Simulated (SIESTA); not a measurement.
InRh under changes of volume

One of the cells (16.649 Å³/atom); the others are scaled copies at fixed shape and fractional positions:

```
CELL_PARAMETERS angstrom
3.21717 0.00000 0.00000
0.00000 3.21717 0.00000
0.00000 0.00000 3.21717
ATOMIC_POSITIONS crystal
In 0.50000 0.50000 0.50000
Rh 0.00000 0.00000 0.00000
```

- Program: SIESTA 5.4.2
- Functional: PBEsol
- Potentials or basis: PseudoDojo 0.4 standard (PBEsol files)
- Basis: DZP (energy shift 0.003 Ry; two zetas on semicore shells)
- Grid cutoff: 800 Ry
- Energy shift: 0.003 Ry
- k mesh: 8 × 8 × 8
- Occupations: fermi-dirac, width 0.05 eV
- Spin: no spin polarisation

```csv
volume (Å³/atom),energy over the lowest point (meV/atom),pressure (GPa)
15.343,?,?
15.670,15.22,8.6
15.996,2.15,4.3
16.649,0.00,-2.9
16.976,9.19,-6.0
17.302,24.18,-8.6
```

Problem. What does the run at 15.343 Å³/atom give?

Solution. Energy over the lowest point 37.40 meV/atom; pressure 13.5 GPa.

Worked out: A Birch-Murnaghan fit of order 3 (a polynomial in V^(-2/3)) to the other rows has its minimum at 16.36 Å³/atom with B0 = V·E''(V) = 179 GPa and B' = 5.0. It gives 37.72 meV/atom at 15.343 Å³/atom, against the run's 37.40, and -dE/dV = 13.5 GPa, against 13.5.

Energies are extrapolated to zero smearing.

Caveats: the basis of atomic orbitals isn't converged, which shifts pressures, moduli and gaps.

Timing: 6 timed runs behind this (PBEsol single point; inputs of 2 atoms) took 3 to 4.4 min of wall time each (median 3.5 min), on one thread of Intel Xeon Platinum 8259CL (Skylake/Cascade Lake). Launch command of the longest: `siesta < InRh.fdf > InRh.out 2>&1`. The hosts were shared with other jobs, which can slow a run.
